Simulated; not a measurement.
Why doesn't this FeS₂ calculation finish?

We look at FeS₂: the coordinates of a database entry, unrelaxed (space group P1), with 12 atoms per cell. Forces or pressure are large there, so the entry is far from the computed equilibrium and may be faulty or of a sample under other conditions, or the chosen U doesn't suit it. Source: COD entry 9000595; it may be a high-temperature, high-pressure or metastable form.

Theory: development build ahead of 0.2.0, DFT, PBE+U, PAW, plane waves, scalar-relativistic.

```yaml
crystal:
  lattice:
    - [5.4166, 0.0, 0.0]
    - [0.0, 5.4166, 0.0]
    - [0.0, 0.0, 5.4166]
  atoms:
    - { symbol: Fe, position: [0.001, 0.002, 0.003], spin: 4.0 }
    - { symbol: Fe, position: [0.4966, 0.0001, 0.5036], spin: 4.0 }
    - { symbol: Fe, position: [0.5001, 0.502, 0.0011], spin: 4.0 }
    - { symbol: Fe, position: [0.9994, 0.5013, 0.5038], spin: 4.0 }
    - { symbol: S, position: [0.3857, 0.3832, 0.384] }
    - { symbol: S, position: [0.1149, 0.6114, 0.8846] }
    - { symbol: S, position: [0.8854, 0.1157, 0.6143] }
    - { symbol: S, position: [0.6153, 0.8865, 0.1141] }
    - { symbol: S, position: [0.6151, 0.6132, 0.6137] }
    - { symbol: S, position: [0.8854, 0.3818, 0.1149] }
    - { symbol: S, position: [0.1147, 0.8856, 0.3841] }
    - { symbol: S, position: [0.3857, 0.1161, 0.8842] }
magnetization:
  spin_polarized: true
hamiltonian:
  xc: pbe
  pseudopotentials: { kind: paw }
  hubbard: { sites: [{ species: Fe, l: d, u_eff: 5.3 }] }
basis:
  ecutwfc: 420
kpoints:
  mp_grid: { grid: [3, 3, 3] }
scf:
  occupations: { method: fermi_dirac, width: 0.1 }
  lower_state_search: "off"
  algorithm: density_mixing
  max_iter: 80
  mixing: { algorithm: anderson, ndim: 4, beta: 1.0, preconditioner: none }
output:
  forces: true
  stress: true
```

The starting density is a sum of atomic densities.

A static U favours moments and orbital order; the result depends on U and need not be the measured state. Only one magnetic start was run, with no search, so the state need not be the lowest.

Launched as:
```sh
dft run input.yaml --threads 2 --pin off --max-ram 5120MiB --backend cpu --events-out ev --progress --plain --runs-dir out
```

Time: 10 min on 2 threads of Arm Neoverse V2 (shared host), peak memory 0.59 GiB.

```tsv
iteration	Harris–Foulkes energy + 25124 (eV)	largest residual (eV)	M (μB)	absolute moment (μB)
1	0.8296	4.84e+00	13.84	14.08
2	-9.1886	5.98e+01	15.73	17.03
3	2.0311	3.40e-01	14.94	15.84
4	-3.1329	3.72e+01	8.93	10.85
5	-1.2988	1.91e+01	9.75	11.48
6	-2.3980	1.60e+01	9.65	11.90
8	-3.7337	8.29e+00	8.03	11.30
15	-11.3502	1.04e+02	8.78	9.82
23	-81.7881	6.01e+02	3.27	5.20
30	-76.9824	8.31e+02	1.46	1.72
37	-742.5200	2.83e+03	0.00	0.04
44	-653.1367	2.35e+03	0.00	0.00
51	-1124.4935	5.11e+03	0.00	0.00
58	-1198.1303	5.66e+03	0.00	0.00
66	-1465.9596	6.54e+03	0.00	0.00
73	-2039.3740	9.34e+03	0.00	0.00
76	-2346.6849	1.03e+04	0.00	0.00
77	-2177.9502	9.85e+03	0.00	0.00
78	-2026.9592	9.58e+03	0.00	0.00
79	-1410.7971	6.72e+03	0.00	0.00
80	-2095.2775	9.70e+03	0.00	0.00
```

The run ends with: did not converge after 80 iterations: dr2 = 9.70e3 (threshold 1.00e-7), under the density mixer `anderson` [...]

**Question.** Diagnose the failure and say what to change.

**Answer.** The residual grows instead of falling: it starts at 4.8e+00 eV and lies around 6e+03 eV in the last third of the run, so the iteration is unstable (each step overshoots). The setting at fault is “Anderson, β 1.0, history 4, no preconditioner”: with the default settings (MSR1 mixing, preconditioner Kerker) the same cell converges in 30 iterations, ferromagnetic, site moments Fe1 2.11, Fe2 2.11, Fe3 2.12, Fe4 2.11 μB, total 7.94 μB per cell, no gap on the k-mesh. This is charge sloshing: the cell is metallic, its longest edge is 5.4 Å, and without a preconditioner the long-wavelength part of the density residual is amplified at each step. Changes that cure it: a switch to direct minimisation allowed after 20 iterations, with a limit of 80 (32 iterations); Kerker preconditioner added (36 iterations, the same free energy, forces change by up to 0.001 eV/Å). Makes the iteration stable but too slow for the limit: β lowered to 0.25 (not converged after 80 iterations); mixing history raised to 8 (not converged after 80 iterations).
